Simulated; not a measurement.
ZrS:

```
CELL_PARAMETERS angstrom
0.00000 2.62500 2.62500
2.62500 0.00000 2.62500
2.62500 2.62500 0.00000
ATOMIC_POSITIONS crystal
Zr 0.00000 0.00000 0.00000
S 0.50000 0.50000 0.50000
```

Base run:

```yaml
Program: an electronic-structure code
Functional: LDA
Potentials_or_basis: built-in PAW
Cutoff: 420 eV
Density_cutoff: 1680 eV
k_mesh: 9 × 9 × 9
Occupations: fermi-dirac, width 0.05 eV
Spin: no spin polarisation
```

Its results: band gap on the k mesh none (metal or under the smearing width); pressure -9.1 GPa.

Task: After a change of settings the same cell gave: band gap on the k mesh none (metal or under the smearing width); pressure 5.4 GPa. Which change was it?
A. functional from LDA to BLYP
B. functional from LDA to PBEsol; k mesh from 9 × 9 × 9 to 8 × 8 × 8
C. functional from LDA to PBEsol; hubbard terms from none to Zr d U = 2 eV; hubbard projectors from none to ortho-atomic (the default)
D. functional from LDA to PBEsol

Result: A.

BLYP binds less tightly than LDA, so the same cell stands under more pressure.

Caveats: the PAW data sets come from PBE, with cores solved anew for the run's functional, which leaves a small shift of forces and pressure; the potentials were made for another functional, which shifts forces and pressure (some runs).

Not every run made on this cell is shown here.

Run times: 12 timed runs behind this (inputs of 2 atoms) needed 0.97 to 57 s of wall time each (median 2.4 s), on 2 threads of various AMD EPYC, Arm Neoverse and Intel Xeon processors, plus one NVIDIA H100 GPU for one of the runs. The hosts were shared, and the program was a development build.
